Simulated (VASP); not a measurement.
The system is TlBi2.

```xyz
3
Lattice="5.7087 0.0000 0.0000 -2.8543 4.9438 0.0000 0.0000 0.0000 3.3938" Properties=species:S:1:pos:R:3 pbc="T T T"
Bi    0.0000    3.2959    1.6969
Bi    2.8543    1.6479    1.6969
Tl    0.0000    0.0000    0.0000
```

The cell is a database's computed one.

```yaml
Program: VASP 6.6.1
Task: relaxation of cell and atoms
Functional: BLYP
Potentials_or_basis: VASP PAW PBE potentials, release 64 (Bi_d, Tl_d)
Cutoff: 600 eV
k_mesh: 6 × 6 × 8
Occupations: fermi-dirac, width 0.05 eV
Spin: no spin polarisation
```

At the start: pressure 4.6 GPa; volume 31.93 Å³/atom.

Question: How do energy, volume and symmetry change on relaxing?

Answer: Over 8 steps the energy falls by 49.3 meV/atom and the volume is 35.75 Å³/atom (+12.0 %); space group P6/mmm (No. 191, to 0.05 Å).

Step by step:
```csv
step,energy change (eV),largest force (eV/Å),pressure (GPa),volume (Å³)
1,0.0000,0.0000,4.59,95.78
2,-0.1445,0.0000,-0.48,109.03
3,-0.1470,0.0000,0.01,107.22
4,-0.1470,0.0000,-0.06,107.46
5,-0.1476,0.0000,-0.06,107.47
6,-0.1479,0.0000,-0.06,107.48
7,-0.1479,0.0000,-0.05,107.48
8,-0.1479,0.0000,0.01,107.25
```

Final structure:
```cif
data_structure
_symmetry_space_group_name_H-M 'P 1'
_symmetry_Int_Tables_number 1
_cell_length_a 5.9523
_cell_length_b 5.9523
_cell_length_c 3.4956
_cell_angle_alpha 90.000
_cell_angle_beta 90.000
_cell_angle_gamma 120.000
_cell_volume 107.25
loop_
_atom_site_label
_atom_site_type_symbol
_atom_site_fract_x
_atom_site_fract_y
_atom_site_fract_z
_atom_site_occupancy
Bi1 Bi 0.33333 0.66667 0.50000 1
Bi2 Bi 0.66667 0.33333 0.50000 1
Tl1 Tl 0.00000 0.00000 0.00000 1
```

Caveat: the PAW data sets were made with another functional, which shifts forces and pressure a little.

Run time: the BLYP cell relaxation behind this (3 atoms in its input) took 7.5 min of wall time on one MPI rank of Intel Xeon Platinum 8488C (Sapphire Rapids). Command: `mpirun -np 1 vasp_std > vasp.out`. The host was shared with other jobs, which can slow a run.
